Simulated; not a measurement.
## Si₂W: stiffness from a series of strains

```xyz
3
Lattice="-1.6060 1.6060 3.9400 1.6060 -1.6060 3.9400 1.6060 1.6060 -3.9400" Properties=species:S:1:pos:R:3 pbc="T T T"
Si    0.0000    0.0000    2.6240
Si    0.0000    0.0000    5.2560
W     0.0000    0.0000    0.0000
```

Atom numbers follow the list: Si1, Si2, W3.

The cell is COD entry 1010283, as deposited and not checked against the literature; nothing was relaxed. It differs from other determinations.

Spin–orbit coupling is left out, though it moves levels of the heavy atoms by tenths of an eV or more.

The calculation used an electronic-structure code, DFT, PBE, all-electron LAPW, scalar-relativistic.

The runs use a Γ-centred 11×11×14 k mesh, Fermi–Dirac smearing of 0.05 eV, basis error target 1 meV/atom, no spin polarisation; this mesh doesn't keep the crystal's whole symmetry, which leaves small spurious terms.

The strain is applied along the Cartesian axes of the cell as listed (the other components stay zero). Fractional coordinates are held (clamped ions).

σ is the change of stress from the unstrained cell, whose pressure is 1.66 GPa (positive in compression); in σ tension is positive, so slopes are stress–strain coefficients at that pressure. In a metal the k mesh adds noise.

Only quantities that a quadratic follows smoothly over the whole series are listed; rougher ones are left out.

```
εxx = εyy  σzz (GPa)  σxx (GPa)
  -0.0300      -7.28     -19.40
  -0.0100      -2.12      -5.86
   0.0000       0.00       0.00
   0.0100       1.86       5.30
   0.0200       3.49      10.09
   0.0300       4.92      14.39
```

Q: Fit the series and read off the stiffness at zero strain.

A: Least-squares fits y = p0 + p1 x + p2 x² to the rows give σzz (GPa): p1 = 203, p2 = -1300; σxx (GPa): p1 = 562, p2 = -2800. So C13 + C23 = 203 GPa and C11 + C12 = 562 GPa, for these axes.

Q: One run, at εxx = εyy = -0.0200, is withheld. Predict its row.

A: The fits give -4.58, -12.37; the run gave -4.53, -12.31.

Timing: 7 timed runs behind this (inputs of 3 atoms) took 84 s to 5.9 min of wall time each (median 3.4 min), on one thread of Arm Neoverse V1 or Intel Xeon 6975P-C (Granite Rapids), where recorded. Some hosts were shared with other jobs. The program was a development build.
